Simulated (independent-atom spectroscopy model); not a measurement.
Simulated microprobe data: single-scattering Monte Carlo (8000 tracks, Dirac elastic cross sections, Joy-Luo stopping), k-ratios against notional pure-element standards, absorption on the way out, no fluorescence or Coster-Kronig feeding. H to Be give no line.

Question: At 20 keV and take-off angle 40° a compound of density 3.797 g/cm³ gives the k-ratios Al Kα 0.463, V Kα 0.352. It holds only these elements. What is its simplest formula?

Answer: The composition follows by iterating the matrix correction: Al₃V, with mass fractions Al 61.4 %, V 38.6 %. The matrix corrections, mass fraction over k-ratio, are Al 1.33, V 1.10; the escaping fractions of the generated X-rays are Al 0.60, V 0.94.

Run: 1.1 s of CPU time on 1 thread of Intel(R) Xeon(R) Processor @ 2.60GHz (shared host), peak memory 0.87 GiB. The time includes the standards where they had not yet been cached.
